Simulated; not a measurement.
Input and command of a calculation (plane waves; scalar-relativistic PAW potentials unless the input names others):

```yaml
crystal:
  lattice:
    - [0.0, 4.8452023707, 5.0142901604]
    - [2.8536165079, 0.0, 5.0142901604]
    - [2.8536165079, 4.8452023707, 0.0]
  atoms:
    - { symbol: Zr, position: [0.5, 0.5, 0.5] }
    - { symbol: Zr, position: [0.75, 0.75, 0.75] }
    - { symbol: Sn, position: [0.0807582744, 0.4192417256, 0.0807582744] }
    - { symbol: Sn, position: [0.8307582744, 0.1692417256, 0.8307582744] }
    - { symbol: Sn, position: [0.4192417256, 0.0807582744, 0.4192417256] }
    - { symbol: Sn, position: [0.1692417256, 0.8307582744, 0.1692417256] }
basis:
  ecutwfc: 420
kpoints:
  mp_grid: { grid: [0, 8, 8] }
hamiltonian:
  xc: pbe
scf:
  occupations: { method: gaussian, width: 0.1 }
  max_iter: 75
output:
  forces: true
  eigenvalues: true
  stress: true
```

```bash
dft run input.yaml --threads 1 --pin off --max-ram 2560MiB --backend cpu --events-out ev --progress --plain --runs-dir out
```

Question: What will the program do with this input?

Answer: The program refuses it, because of a mesh with a zero (kpoints.mp_grid.grid: [8, 8, 8] → [0, 8, 8]). With the sound run's settings it is accepted.

Abridged log:
```
Error: invalid value for `kpoints.mp_grid.grid`: each dimension must be in 1..=255
```